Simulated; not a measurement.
## MnPt: input and output of an SCF run

System: MnPt, a measured crystal structure (space group P4/mmm); the cell holds 2 atoms. Source: COD entry 1522760; it may be a high-temperature, high-pressure or metastable form.

Level of theory: DFT, PBE, PAW, plane waves, scalar-relativistic in a development build ahead of 0.2.0.

Input file:

```yaml
crystal:
  lattice:
    - [2.827, 0.0, 0.0]
    - [0.0, 2.827, 0.0]
    - [0.0, 0.0, 3.669]
  atoms:
    - { symbol: Mn, position: [0.0, 0.0, 0.0], spin: 4.5 }
    - { symbol: Pt, position: [0.5, 0.5, 0.5] }
magnetization:
  spin_polarized: true
hamiltonian:
  xc: pbe
  pseudopotentials: { kind: paw }
basis:
  ecutwfc: 420
kpoints:
  mp_grid: { grid: [10, 10, 8] }
scf:
  occupations: { method: fermi_dirac, width: 0.1 }
  lower_state_search: "off"
  algorithm: density_mixing
  max_iter: 60
  mixing: { algorithm: broyden, beta: 0.4, beta_mag: 0.4, spin_hold: "off" }
output:
  forces: true
  stress: true
```

Launched as:
```sh
dft run input.yaml --threads 2 --pin off --max-ram 5120MiB --backend cpu --events-out ev --progress --plain --runs-dir out
```

What the program printed (shortened):

```
Pseudopotentials: kind: paw
Pseudopotential: Mn, paw, valence charge 15, recommended cutoff 420 eV (normal), Mn.paw
Pseudopotential: Pt, paw, valence charge 18, recommended cutoff 420 eV (normal), Pt.paw
Functional definition: PBE
Crystal: 2 atoms, lattice volume = 29.322 Å³
Basis set: ecut = 420 eV, 545 PW (Γ), exchange–correlation on 40×40×50 points (8 copies of the dense FFT grid, shifted against one another)
Bands: 23, of which v1, the nominal top of the filled ones, is band 17 counted from 1 (16 counted from 0)
Symmetry: 16 space group operations
Space group: P4/mmm (ITA 123), of the structure as read, at distance tolerance 3.1e-5 Å
Magnetic group: BNS 123.339 (UNI 999), of the structure as read, at distance tolerance 3.1e-5 Å
k-points: 105 of 800
Non-local potential: Mn, projectors of the file, l = 0: 3, l = 1: 2, l = 2: 3, l = 3: 1
Non-local potential: Pt, projectors of the file, l = 0: 3, l = 1: 2, l = 2: 2, l = 3: 1
Initial density: superposition of atomic densities (chi_scale 0.1, normalization cell)
Starting moments: Σ|m| = 4.5 μB on 1 of 2 sites
Initial wavefunctions: pseudopotential atomic-orbital guess
Functional: x = pbe(κ = 0.804, μ = 0.2195149727645171), c = pbe(β = 0.06672455060314922)
SCF iter   1: F=—  HF=-16423.571083 eV  |F-HF|=—  |Δ(HF+E_count)|=         —  Δρ=1.50e-1 (↑6.74e-2 ↓1.50e-1)  dr2=1.56e1  dr2_m=1.35e0  M=3.331 μB ∫|m|=3.378 μB  β_m=0.40  ethr=3.10e-3  ⟨swp⟩=4.2  Hψ=17495  notcnv=0
preconditioner: auto → none  [metal: Δε(μ)=0.005 eV  Ē_g=8.964 eV  σ=0.100 eV  W_gap=0.01  n_scr=6 (ndim 8)  ℏωp=28.3 eV  f_vac=0.000  D(μ)=3.08/eV (n_scr^D=36)  sad-step TF]
SCF iter   2: F=—  HF=-16422.662499 eV  |F-HF|=—  |Δ(HF+E_count)|=   9.09e-1  Δρ=7.72e-2 (↑7.72e-2 ↓2.73e-2)  dr2=2.31e0  dr2_m=2.63e-1  M=3.993 μB ∫|m|=4.019 μB  β_m=0.40  ethr=3.10e-3  ⟨swp⟩=3.4  Hψ=11242  notcnv=0  defer=41  κ⁻¹=1.0e0(r=1)
SCF iter   3: F=—  HF=-16422.394798 eV  |F-HF|=—  |Δ(HF+E_count)|=   2.68e-1  Δρ=1.67e-2 (↑1.43e-2 ↓1.67e-2)  dr2=6.82e-2  dr2_m=3.25e-2  M=4.123 μB ∫|m|=4.161 μB  β_m=0.40  ethr=3.10e-3  ⟨swp⟩=2.5  Hψ=9929  notcnv=0  defer=70  κ⁻¹=4.7e-2(r=2)
SCF iter   4: F=—  HF=-16422.437864 eV  |F-HF|=—  |Δ(HF+E_count)|=   4.31e-2  Δρ=1.04e-2 (↑8.61e-3 ↓1.04e-2)  dr2=8.69e-3  dr2_m=1.86e-2  M=4.117 μB ∫|m|=4.169 μB  β_m=0.40  ethr=2.07e-4  ⟨swp⟩=2.2  Hψ=8449  notcnv=0  defer=72  κ⁻¹=4.0e-4(r=3)
SCF iter   5: F=—  HF=-16422.484753 eV  |F-HF|=—  |Δ(HF+E_count)|=   4.69e-2  Δρ=2.50e-3 (↑2.19e-3 ↓2.50e-3)  dr2=2.18e-4  dr2_m=1.42e-3  M=4.136 μB ∫|m|=4.215 μB  β_m=0.40  ethr=2.63e-5  ⟨swp⟩=2.0  Hψ=9308  notcnv=0  defer=72  κ⁻¹=3.7e-5(r=4)
SCF iter   6: F=—  HF=-16422.486529 eV  |F-HF|=—  |Δ(HF+E_count)|=   1.78e-3  Δρ=1.02e-3 (↑1.02e-3 ↓9.49e-4)  dr2=2.18e-4  dr2_m=1.89e-4  M=4.141 μB ∫|m|=4.229 μB  β_m=0.40  ethr=6.62e-7  ⟨swp⟩=2.0  Hψ=8384  notcnv=0  defer=72  κ⁻¹=3.8e-6(r=5)
SCF iter   7: F=—  HF=-16422.486745 eV  |F-HF|=—  |Δ(HF+E_count)|=   2.17e-4  Δρ=2.20e-4 (↑2.20e-4 ↓1.91e-4)  dr2=9.80e-6  dr2_m=9.50e-6  M=4.142 μB ∫|m|=4.234 μB  β_m=0.40  ethr=6.61e-7  ⟨swp⟩=2.1  Hψ=7010  notcnv=0  defer=69  κ⁻¹=1.2e-7(r=6)
SCF iter   8: F=—  HF=-16422.486775 eV  |F-HF|=—  |Δ(HF+E_count)|=   3.01e-5  Δρ=1.18e-4 (↑1.18e-4 ↓9.24e-5)  dr2=1.26e-5  dr2_m=8.17e-7  M=4.142 μB ∫|m|=4.235 μB  β_m=0.40  ethr=2.97e-8  ⟨swp⟩=2.1  Hψ=7961  notcnv=0  defer=64  κ⁻¹=1.7e-8(r=7)
SCF iter   9: F=—  HF=-16422.486775 eV  |F-HF|=—  |Δ(HF+E_count)|=   1.52e-7  Δρ=2.08e-5 (↑2.08e-5 ↓1.36e-5)  dr2=4.42e-8  dr2_m=5.72e-8  M=4.142 μB ∫|m|=4.235 μB  β_m=0.40  ethr=3.03e-10  ⟨swp⟩=3.1  Hψ=17457  notcnv=0  κ⁻¹=7.0e-10(r=8)
iter 10 met the thresholds in force, and the SCF goes on: an eigenvalue changes by 1.18 meV, over its tolerance of 0.50 meV (output.eigenvalues, Limitations)
SCF iter  10: F=-16422.486775 eV  HF=-16422.486775 eV  |F-HF|=4.44e-8  |Δ(HF+E_count)|=   1.43e-7  Δρ=9.70e-6 (↑5.67e-6 ↓9.70e-6)  dr2=8.21e-8  dr2_m=3.00e-9  M=4.142 μB ∫|m|=4.235 μB  β_m=0.40  ethr=1.34e-10  ⟨swp⟩=4.0  Hψ=14202  notcnv=0  κ⁻¹=5.7e-10(r=8)
SCF iter  11: F=-16422.486775 eV  HF=-16422.486775 eV  |F-HF|=5.74e-9  |Δ(HF+E_count)|=   9.47e-9  Δρ=2.85e-6 (↑2.59e-6 ↓2.85e-6)  dr2=7.13e-9  dr2_m=1.98e-10  M=4.142 μB ∫|m|=4.235 μB  ethr=1.34e-10  ⟨swp⟩=2.0  Hψ=14344  notcnv=0
SCF 1 converged in 11 iterations: F = -16422.486775 eV  dr2 = 7.13e-9
  greatest PAW one-centre occupation: 1.002 electrons in one spin orbital (limit 2), on the Mn atom at site 0 (counted from 0), in its partial waves of l = 1
this state was not tested for a lower state beside it, because the mixer in use, unlike msr1, does not test its closes by its own steps (another_mixer; see scf.mixing.algorithm and scf.lower_state_search)
SCF converged after 11 iterations
an eigenvalue changed by more than its tolerance at an iteration that met the thresholds in force, so the SCF went on 1 time: the last check found none over its tolerance
Magnetization: 4.1424 μB (18.5712 up, 14.4288 down)
Absolute magnetization: 4.2356 μB (∫|ρ↑−ρ↓|, with the PAW one-centre terms)
Spin contamination: 0.0918 ħ² per cell (⟨S²⟩ above its minimum at these occupations)
Per-site moments (μB) at R_I (Å): [(3.7045, 1.1191), (0.3603, 1.1191)]
Free energy (F): -16422.486775 eV
Harris-Foulkes:  -16422.486775 eV  (|F-HF|=5.74e-9)
Internal energy: -16422.442767 eV  (E = F + TS)
E sigma→0 (E₀):  -16422.464771 eV
Entropy (-TS):   -0.044008 eV (-22.004 meV/atom)
Fermi energy:    19.406723 eV
--- Per-component energies (eV) ---
  E_band       = -370.565328
  E_kinetic    = 939.513864
  E_local      = -3343.430248  (includes V_loc(G=0)·N_el)
  E_nonlocal   = 446.500734
  E_hartree    = 1313.331741
  E_xc         = -374.998656
  E_vxc        = -447.683475  (∫ρ·V_xc dr)
  E_paw        = -10757.358025  (= ΣΔE_a)
  E_vpaw       = -592.133545  (= ΣTr[D̂ρ^β])
  E_aug_tail   = 0.000180  (compensation charges beyond the density's cutoff)
  E_ewald      = -4646.002357
  E_smearing   = -0.044008  (= −TS)
  E_closure    = 0.000000  (closes the sum)
  Σ components = -16422.486775   (vs F -16422.486775, Δ=0.00e0)
--- Forces (eV/Å), atoms counted from 1 ---
  atom   1  Mn    -0.00000000    -0.00000000     0.00000000
  atom   2  Pt     0.00000000     0.00000000     0.00000000
  max |Σ_I F_I| component: 3.57e-29 eV/Å
--- Stress (GPa, compression-positive) ---
        5.470973       0.000000       0.000000
        0.000000       5.470973       0.000000
        0.000000       0.000000       0.467675
  P = ⅓ Tr σ = 3.8032 GPa (38.032 kbar)
```

With one magnetic atom in the cell its copies can only be parallel; orders in a larger cell may lie lower. Only one magnetic start was run, with no search, so the state need not be the lowest.

The run took 6.9 s on 2 threads of Intel(R) Xeon(R) Platinum 8175M CPU @ 2.50GHz (Skylake/Cascade Lake), with other jobs on the host, peak memory 0.44 GiB.
